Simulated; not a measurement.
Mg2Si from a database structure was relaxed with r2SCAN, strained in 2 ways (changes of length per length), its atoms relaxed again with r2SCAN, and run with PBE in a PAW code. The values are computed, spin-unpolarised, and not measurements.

Isotropic +1.55 % on every length. Input:
```yaml
crystal:
  lattice:
    - [0.0, 3.2180895935, 3.2180895935]
    - [3.2180895935, 0.0, 3.2180895935]
    - [3.2180895935, 3.2180895935, 0.0]
  atoms:
    - { symbol: Mg, position: [0.25, 0.25, 0.25] }
    - { symbol: Mg, position: [0.75, 0.75, 0.75] }
    - { symbol: Si, position: [0.0, 0.0, 0.0] }
kpoints:
  mp_grid: { grid: [8, 8, 8] }
  band_path:
    path:
      - [0.0, 0.0, 0.0]
      - [0.5, 0.0, 0.5]
      - [0.625, 0.25, 0.625]
      - [0.375, 0.375, 0.75]
      - [0.5, 0.5, 0.5]
      - [0.5, 0.25, 0.75]
      - [0.0, 0.5, 0.5]
    npoints: 1
hamiltonian:
  xc: pbe
scf:
  occupations: { method: fermi_dirac, width: 0.02 }
  n_extra_bands: 4
output:
  forces: true
  stress: true
  eigenvalues: true
```

Main results, then levels in eV from the Fermi energy at the points of the path (names of the unstrained zone, bands numbered from 0):
```
Crystal: 3 atoms, lattice volume = 66.654 Å³
Basis set: ecut = 420 eV, 1291 PW (Γ)
Symmetry: 48 space group operations
Space group: Fm-3m (ITA 225)
k-points: 29 of 512
Free energy (F): -4483.877908 eV
Fermi energy:    5.678598 eV
--- Stress (GPa, compression-positive) ---
       -1.696720       0.000000       0.000000
        0.000000      -1.696720       0.000000
        0.000000       0.000000      -1.696720
  P = ⅓ Tr σ = -1.6967 GPa (-16.967 kbar)
```
```tsv
point	band_9	band_10	band_11	band_12	band_13	band_14
Γ	-0.128	-0.128	-0.128	1.517	2.394	2.394
X	-4.453	-2.010	-2.010	0.128	0.231	7.572
U	-4.040	-3.465	-1.700	0.565	2.780	5.616
K	-4.040	-3.465	-1.700	0.565	2.780	5.616
L	-4.750	-0.812	-0.812	0.986	2.411	2.411
W	-3.638	-3.638	-2.682	2.526	3.325	3.325
(0,1/2,1/2)	-4.453	-2.010	-2.010	0.128	0.231	7.572
```

PBE gives an indirect gap of 0.26 eV, from Γ to X; the least direct gap is 1.64 eV at Γ. At this geometry PBE finds -1.70 GPa, compression counted positive: its own equilibrium volume is smaller.

**Question.** Uniaxial +5.64 % along x, other directions held gives these blocks instead:
```yaml
crystal:
  lattice:
    - [0.0, 3.16897055, 3.16897055]
    - [3.347700489, 0.0, 3.16897055]
    - [3.347700489, 3.16897055, 0.0]
  atoms:
    - { symbol: Mg, position: [0.25, 0.25, 0.25] }
    - { symbol: Mg, position: [0.75, 0.75, 0.75] }
    - { symbol: Si, position: [0.0, 0.0, 0.0] }
kpoints:
  mp_grid: { grid: [8, 8, 8] }
  band_path:
    path:
      - [0.0, 0.0, 0.0]
      - [0.5, 0.0, 0.5]
      - [0.625, 0.25, 0.625]
      - [0.375, 0.375, 0.75]
      - [0.5, 0.5, 0.5]
      - [0.5, 0.25, 0.75]
    npoints: 1
```
What comes out?

**Answer.**
```
Crystal: 3 atoms, lattice volume = 67.238 Å³
Basis set: ecut = 420 eV, 1307 PW (Γ)
Symmetry: 16 space group operations
Space group: I4/mmm (ITA 139)
k-points: 59 of 512
Free energy (F): -4483.833576 eV
Fermi energy:    5.606216 eV
--- Stress (GPa, compression-positive) ---
       -5.326848       0.000000       0.000000
        0.000000      -0.430324       0.000000
        0.000000       0.000000      -0.430324
  P = ⅓ Tr σ = -2.0625 GPa (-20.625 kbar)
```
```tsv
point	band_9	band_10	band_11	band_12	band_13	band_14
Γ	-0.293	-0.039	-0.039	1.433	2.301	2.301
X	-4.289	-2.153	-2.017	0.044	0.067	6.853
U	-3.886	-3.483	-1.784	0.446	2.592	5.214
K	-3.886	-3.483	-1.784	0.446	2.592	5.214
L	-4.722	-0.991	-0.621	0.847	2.365	2.576
W	-3.535	-3.535	-2.700	2.270	2.957	2.957
```
PBE gives an indirect gap of 0.08 eV, from Γ to X; the least direct gap is 1.47 eV at L. With the atoms held, the mean pressure is -2.06 GPa (compression positive).

Gaps or overlaps of about a tenth of an eV are at the limit of these meshes: between the points read a gap can be smaller or closed.

Run times: of two timed runs behind this (PBE single point; inputs of 3 atoms), the shorter took 0.74 s of wall time and the longer 1.2 s, on 4 threads of Arm Neoverse V1. Launch command: `dft run input.yaml --threads 4 --pin off --max-ram 5529MiB --backend cpu --events-out ev --progress --plain --runs-dir out`. The hosts were shared, so the times are rough. The program was a development build.
